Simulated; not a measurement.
# CuCl: further runs on the relaxed cell

One table from this session's results is given with a row withheld; the runs are named, their logs left out.

Method: DFT PBE, scalar-relativistic, plane waves, PAW.

1 further run of the same task is left out (set aside as unsound or not needed).

### The starting structure

The structure is cubic, space group F-43m (No. 216). The conventional cell has a = 5.424 Å, b = 5.424 Å, c = 5.424 Å, α = 90.00°, β = 90.00°, γ = 90.00°. Around Cu (site symmetry -43m) lie 4 Cl at 2.35 Å. Around Cl (site symmetry -43m) lie 4 Cu at 2.35 Å.

Structure file:

```xyz
2
Lattice="1.9179 1.1073 3.1316 -1.9179 1.1073 3.1316 0.0000 -2.2146 3.1316" Properties=species:S:1:pos:R:3 pbc="T T T"
Cu    0.0000    0.0000    0.0802
Cl    0.0000    0.0000    7.1256
```

It goes back to an entry of the Materials Project, which need not be the stable form.

It is the result of an earlier relaxation at this level (volume 19.95 Å³/atom; gap on the mesh: 0.53 eV).

The first run:

Input file input.yaml:

```yaml
crystal:
  lattice:
    - [1.89855071, 1.0961287635, 3.099948347]
    - [-1.89855071, 1.0961287635, 3.099948347]
    - [0.0, -2.1922575269, 3.099948347]
  atoms:
    - { symbol: Cu, position: [0.0085319845, 0.0085319845, 0.0085319845] }
    - { symbol: Cl, position: [0.7584666855, 0.7584666855, 0.7584666855] }
basis:
  ecutwfc: 420
kpoints:
  mp_grid: { grid: [12, 12, 12] }
hamiltonian:
  xc: pbe
scf:
  occupations: { method: gaussian, width: 0.02 }
output:
  forces: true
  stress: true
  eigenvalues: true
relax:
  adjacent_minimum: "off"
  f_tol: 0.01
  max_steps: 30
  cell: { stress_tol: 0.1, fix: [volume] }
```

Launch:

```
dft run input.yaml --threads 1 --pin off --max-ram 2560MiB --backend cpu --events-out ev --progress --plain --runs-dir out
```

Steps of the session up to this table: Point at V/V0 = 0.97; Volume × 1.03; Point at V/V0 = 0.94; Volume × 1.06; Volume × 0.91; Volume × 1.10; The cell scaled to 0.88 of its volume.

One table of the session follows, with a row left open; its other results are not shown here.

It belongs to the step «Equation of state». 

```
volume (Å³/atom)  energy above the lowest point (meV/atom)  pressure (GPa)  gap on the mesh (eV)
          17.558                                      56.5            8.62                  0.79
          18.156                                      29.6            5.83                  0.71
          18.755                                         ?               ?                     ?
          19.353                                       2.9            1.59                  0.58
          19.952                                       0.0           -0.01                  0.53
          20.551                                       2.6           -1.34                  0.48
          21.149                                       9.8           -2.45                  0.43
          21.947                                      25.1           -3.64                  0.38
```

Q: Estimate the row for volume (Å³/atom) = 18.755 from the others.

Worked estimate for «energy above the lowest point (meV/atom)». A straight line through the neighbours (18.156, 29.6) and (19.353, 2.9) gives 29.6 + (2.9 − 29.6) × (18.755 − 18.156) / (19.353 − 18.156) = 16.2; a parabola fitted to 4 rows on both sides gives 12.2.

The run gave: energy above the lowest point (meV/atom): 12.3; pressure (GPa): 3.52; gap on the mesh (eV): 0.65. In «energy above the lowest point (meV/atom)» the line misses by +3.9 and the parabola by -0.1.

Run times: 9 of the runs behind this (inputs of 2 atoms) took 23 s to 2.5 min of wall time each (median 25 s), on one thread of Intel Xeon Platinum 8488C (Sapphire Rapids). For example: PBE fixed-volume relaxation (7 runs), 23 to 27 s each; PBE cell relaxation, 79 s. This isn't a like-for-like benchmark. The hosts were shared with other jobs. The program was a development build.
